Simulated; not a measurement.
## EuSe (Pm-3m): majority and minority states

Geometry: a structure from the Materials Project; nothing is relaxed.

Functional, mesh and filling: PBEsol, 9×9×9 k mesh, Fermi–Dirac smearing of 0.08 eV. LAPW is all-electron LAPW. Site moments are integrated in spheres about the atoms. DFT+U (Dudarev's form): U = 4.0 eV on Eu f.

The input and its command:

```yaml
crystal:
  lattice:
    - [3.776022, 0.0, 0.0]
    - [0.0, 3.776022, 0.0]
    - [0.0, 0.0, 3.776022]
  atoms:
    - { symbol: Eu, position: [0.0, 0.0, 0.0], spin: 7.0 }
    - { symbol: Se, position: [0.5, 0.5, 0.5] }
magnetization:
  spin_polarized: true
kpoints:
  mp_grid: { grid: [9, 9, 9] }
scf:
  occupations: { method: fermi_dirac, width: 0.08 }
hamiltonian:
  xc: pbesol
  pseudopotentials: { kind: all_electron, lapw: { basis_error: 0.0005 } }
  hubbard: { sites: [{ species: Eu, l: f, u_eff: 4 }] }
output:
  forces: true
  stress: true
  eigenvalues: true
  hubbard: { sites: [{ species: Eu, l: f }] }
  populations: true
  dos: { projected: true, de: 0.1, e_range: [-10, 8] }
```

Command: `dft run input.yaml --threads 1 --pin off --max-ram 3072MiB --backend cpu --events-out ev --progress --plain --runs-dir out`

Density of states, smoothed by a Gaussian of 0.15 eV:

```csv
E − E_F (eV),majority (states/eV/cell),minority (states/eV/cell)
-7.00,0.00,0.00
-6.60,0.00,0.00
-6.20,0.00,0.00
-5.80,0.00,0.00
-5.40,0.00,0.00
-5.00,0.02,0.00
-4.60,0.21,0.09
-4.20,0.53,0.31
-3.80,1.48,1.04
-3.40,1.00,1.25
-3.00,0.83,0.86
-2.60,0.88,0.79
-2.20,1.15,0.76
-1.80,1.60,0.97
-1.40,12.37,1.20
-1.00,4.62,0.20
-0.60,0.59,0.01
-0.20,0.05,0.00
0.20,0.06,0.00
0.60,0.26,0.00
1.00,0.81,0.11
1.40,0.79,0.33
1.80,0.46,0.81
2.20,0.37,0.78
2.60,1.05,0.49
3.00,2.08,0.51
3.40,1.14,1.37
3.80,0.59,1.96
4.20,0.80,0.93
```

Task: What spin moment does the cell carry?

Result: 7.00 μB. Site moments (μB): Eu1 7.03, Se2 -0.07.

Löwdin populations of d and f shells (filled inner shells left out):

| shell | up | down |
| --- | --- | --- |
| Eu1 5d | 0.75 | 0.65 |
| Eu1 4f | 6.97 | 0.02 |

Further occupied bands lie below the window, the nearest with its top at -11.8 eV.

Spin–orbit coupling is left out although heavy atoms are present. With open f shells a run can end in a state that isn't the lowest. The magnetic state is the one that this cell and start allow. It needn't be the compound's measured order, which may need a larger cell or be absent.

Time and hardware: the run behind this (2 atoms in its input) needed 44 s (wall time) on one thread of Arm Neoverse V1, with a peak memory of 0.52 GiB. The host was shared with other jobs. The program was a development build.
